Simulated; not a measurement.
CrPdO2 (R-3m); U = 6 eV on Cr d.

```xyz
4
Lattice="1.4721 0.8499 6.0194 -1.4721 0.8499 6.0194 0.0000 -1.6998 6.0194" Properties=species:S:1:pos:R:3 pbc="T T T"
Cr    0.0000    0.0000    9.0291
Pd    0.0000    0.0000    0.0000
O     0.0000    0.0000   16.0478
O     0.0000    0.0000    2.0103
```

Geometry: a structure from the Materials Project; nothing is relaxed.

Settings: PBE, 10×10×10 k mesh, Fermi–Dirac smearing of 0.05 eV. PAW means the program on its default frozen-core files. Site moments are integrated in spheres about the atoms. Start moments (μB): Cr1 3. DFT+U (Dudarev's form): U = 6.0 eV on Cr d.

The self-consistent cycle went as follows.

```
iteration  Harris–Foulkes energy less the last (meV)  density residual (eV)  M (μB)  ∫|m| (μB)
        1                                    534.369                2.1e+01  3.4866     4.2630
        2                                   1319.536                9.7e-01  2.8748     3.8036
        3                                    771.724                4.8e-01  2.8761     3.7492
        4                                    452.429                8.4e-02  2.8836     3.7729
        5                                    259.216                5.8e-02  2.8692     3.6587
        6                                    149.233                6.9e-02  2.8685     3.6006
        7                                     91.386                3.2e-02  2.8721     3.5652
        8                                      4.278                1.3e-02  2.8799     3.4192
        9                                      0.643                2.1e-03  2.8864     3.3585
       10                                     -0.052                2.2e-04  2.8892     3.3351
       11                                     -0.028                1.3e-04  2.8900     3.3285
       12                                     -0.009                3.5e-05  2.8903     3.3272
       13                                      0.000                4.7e-06  2.8904     3.3274
       14                                      0.000                7.8e-07  2.8902     3.3283
       15                                      0.000                3.2e-08  2.8901     3.3285
       16                                      0.000                1.9e-08  2.8901     3.3285
       17                                      0.000                2.3e-07  2.8901     3.3285
       18                                      0.000                2.1e-09  2.8901     3.3285
```

Site moments (μB): Cr1 2.50, Pd2 -0.07, O3 -0.06, O4 -0.06. Cell moment 2.89 μB.

The magnetic state is the one that this cell and start allow. It needn't be the compound's measured order, which may need a larger cell or be absent.

The run behind this (4 atoms in its input) took 20 s (wall time) on 2 threads of Arm Neoverse V2, with a peak memory of 0.56 GiB. The command was `dft run input.yaml --threads 2 --pin off --max-ram 6144MiB --backend cpu --events-out ev --progress --plain --runs-dir out`. The host was shared with other jobs. The program was a development build.
